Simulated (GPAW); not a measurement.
A run of GPAW 26.7.0 is set up as follows.

File run.py:

```python
from ase import Atoms
from ase.dft.bandgap import bandgap
from ase.io import write
from ase.units import Bohr, GPa
from gpaw import GPAW, PW
from gpaw.elf import elf_from_dft_calculation

atoms = Atoms(['Sc', 'F', 'F', 'F'],
              cell=[[4.01245, 0.0, 0.0],
                    [0.0, 4.01245, 0.0],
                    [0.0, 0.0, 4.01245]],
              scaled_positions=[[0.0, 0.0, 0.0],
                                [0.0, 0.0, 0.5],
                                [0.0, 0.5, 0.0],
                                [0.5, 0.0, 0.0]],
              pbc=True)

calc = GPAW(mode=PW(800),
            xc='PBE',
            kpts={'size': (7, 7, 7), 'gamma': True},
            occupations={'name': 'fermi-dirac', 'width': 0.05},
            nbands=30,
            convergence={'density': 1e-05, 'energy': 1e-05},
            maxiter=150,
            txt='gpaw.txt')
atoms.calc = calc
energy = atoms.get_potential_energy()
forces = atoms.get_forces()
stress = atoms.get_stress()
calc.write('gs.gpw')
write('result.traj', atoms)
print(f'Energy: {energy:.6f} eV')
print('Forces (eV/A):')
print(forces.round(4))
print('Stress (GPa):', (stress / GPa).round(3))
print('Fermi level:', round(calc.get_fermi_level(), 4), 'eV')
print(f'Gap: {bandgap(calc)[0]:.4f} eV, direct: {bandgap(calc, direct=True)[0]:.4f} eV')

# fields on the real-space grid
write('density.cube', atoms, data=calc.get_pseudo_density() * Bohr**3)
write('potential.cube', atoms, data=calc.get_electrostatic_potential())
write('elf.cube', atoms, data=elf_from_dft_calculation(calc).data)
```

Potentials or basis: GPAW PAW data sets (gpaw-data 1.2.1), pw.

The run is started by

```sh
$ OMP_NUM_THREADS=1 python run.py
```

Task: What does it give for the band gap on the k mesh?

Result: 6.36 eV, indirect (least direct gap 6.86 eV).

Task: What does it give for the pressure?

Result: 2.2 GPa.

Caveat: an odd mesh through Γ misses points on the zone boundary, where band edges often lie.

Timing: the PBE single point behind this (4 atoms in its input) needed 42 s of wall time on one thread of Arm Neoverse V1. The host was shared, so the time is rough.
